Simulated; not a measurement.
## AlAs under changes of volume

One of the cells (22.675 Å³/atom); the others are scaled copies at fixed shape and fractional positions:

```xyz
2
Lattice="0.0000 2.8304 2.8304 2.8304 0.0000 2.8304 2.8304 2.8304 0.0000" Properties=species:S:1:pos:R:3 pbc="T T T"
As    4.2456    4.2456    4.2456
Al    0.0000    0.0000    0.0000
```

- Program: an electronic-structure code
- Functional: LDA
- Potentials or basis: built-in PAW
- Cutoff: 420 eV (not typed: the program's choice for these potentials)
- k mesh: 8 × 8 × 8
- Occupations: fermi-dirac, width 0.05 eV
- Spin: no spin polarisation

| volume (Å³/atom) | energy over the lowest point (meV/atom) | pressure (GPa) | gap on the mesh (eV) |
| --- | --- | --- | --- |
| 21.314 | 10.96 | 3.7 | 1.24 |
| 21.768 | 3.01 | 1.9 | 1.28 |
| 22.221 | 0.00 | 0.3 | 1.32 |
| 22.675 | ? | ? | ? |
| 23.128 | 6.81 | -2.6 | 1.38 |
| 23.582 | 15.78 | -3.8 | 1.41 |
| 24.035 | 27.97 | -4.8 | 1.40 |

Question: What does the run at 22.675 Å³/atom give?

Answer: Energy over the lowest point 1.41 meV/atom; pressure -1.2 GPa; gap on the mesh 1.35 eV.

Worked out: A Birch-Murnaghan fit of order 3 (a polynomial in V^(-2/3)) to the other rows has its minimum at 22.30 Å³/atom with B0 = V·E''(V) = 75 GPa and B' = 4.2. It gives 1.42 meV/atom at 22.675 Å³/atom, against the run's 1.41, and -dE/dV = -1.2 GPa, against -1.2. A parabola through the other rows of the gap, of slope 1.4 eV per unit of ln V there, gives 1.36 eV, against the run's 1.35.

Energies are extrapolated to zero smearing.

Caveats: the PAW data sets come from PBE, with cores solved anew for the run's functional, which leaves a small shift of forces and pressure.

A mesh can miss the band edges. Spin-orbit coupling on As is left out.

Timing: 7 timed runs behind this (LDA single point; inputs of 2 atoms) took 1.2 to 2.2 s of wall time each (median 1.3 s), on one thread of Intel Xeon at 2.3 GHz. Launch command: `dft run input.yaml --threads 1 --pin off --max-ram 3584MiB --backend cpu --events-out ev --progress --plain --runs-dir out`. The hosts were shared with other jobs. The program was a development build.
